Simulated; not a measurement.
## Structures of Be2Ag: which is lowest?

Plane-wave DFT with scalar-relativistic PAW potentials, cutoff 420 eV, Γ-centred meshes chosen by cell and gap, Gaussian smearing with energies taken to zero width. Every cell was relaxed (cell and atoms) in a run of its own, within the symmetry of its start. Functional: PBE.

Relaxed structures (starts from databases or built by putting these elements on another compound's sites):
A. P6/mmm, 3 atoms in the computed cell, a = 3.890 Å, c = 2.634 Å; sites (symmetry × multiplicity) Ag 6/mmm × 1, Be -6m2 × 2; start: built
B. P4/mmm, 3 atoms in the computed cell, a = 4.014 Å, c = 2.670 Å; sites (symmetry × multiplicity) Be mmm. × 2, Ag 4/mmm × 1; start: built
C. Fd-3m, 6 atoms in the computed cell, a = 6.408 Å; sites (symmetry × multiplicity) Be .-3m × 16, Ag -43m × 8; start: database

Task: Rank them by energy. Could pressure change the order?

Result:
| structure | group | E − E(lowest) (meV/atom) | V (Å³/atom) | gap on mesh (eV) |
| --- | --- | --- | --- | --- |
| C | Fd-3m | 0.0 | 10.96 | 0.00 |
| A | P6/mmm | 229 | 11.50 | 0.00 |
| B | P4/mmm | 532 | 14.34 | 0.00 |

C is lowest, 229 meV/atom under A. The lowest is also the densest of these, so pressure wouldn't bring one of the others in at first order. Other structures may lie lower than all of these, and vibrations aren't counted.

Timing: 3 timed runs behind this (PBE cell relaxation; inputs of 3 to 6 atoms) took 15 to 63 s of wall time each, on one thread of Arm Neoverse V2 (where recorded). Launch command of the longest: `dft run input.yaml --threads 1 --pin off --max-ram 2560MiB --backend cpu --events-out ev --progress --plain --runs-dir out`. Some hosts were shared, so the times are rough. The program was a development build.
